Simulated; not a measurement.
NbRu:

```
CELL_PARAMETERS angstrom
3.18400 0.00000 0.00000
0.00000 3.18400 0.00000
0.00000 0.00000 3.18400
ATOMIC_POSITIONS crystal
Ru 0.50000 0.50000 0.50000
Nb 0.00000 0.00000 0.00000
```

Program: an electronic-structure code. Alike in all runs: potentials or basis all-electron LAPW, scalar-relativistic; no spin polarisation; cell as given; k mesh 8 × 8 × 8; basis error allowed 0.001 eV/atom.

**Question.** Order these runs on this cell by their pressure, lowest first.
A. level RPBE; cutoff (eV) 248; smearing gaussian 0.05 eV
B. level LDA; cutoff (eV) 247; smearing gaussian 0.05 eV
C. level revPBE+D3(BJ)+U; U Nb d U = 6 eV, Ru d U = 3 eV; cutoff (eV) 248; smearing methfessel-paxton 0.2 eV
D. level PBEsol+U; U Nb d U = 6.2 eV, Ru d U = 7 eV; cutoff (eV) 247; smearing gaussian 0.05 eV

**Answer.** B (-14.3 GPa), C (-9.8 GPa), D (-4.1 GPa), A (1.2 GPa).

Caveats: U is the effective U less J, on atomic orbitals that reach past the spheres (some runs); U without spin polarisation on a metal has little footing (some runs); the U is typed as a test and isn't derived for this compound (some runs); pairwise dispersion overbinds metals, which lowers pressure and volume (some runs).

Cost: 4 timed runs behind this (inputs of 2 atoms) needed 20 to 43 s of wall time each, on one thread of Intel Xeon Platinum 8259CL (Skylake/Cascade Lake). Of these: LDA single point, 20 s; RPBE single point, 21 s. This isn't a like-for-like benchmark. The hosts were shared, so the times are rough. The program was a development build.
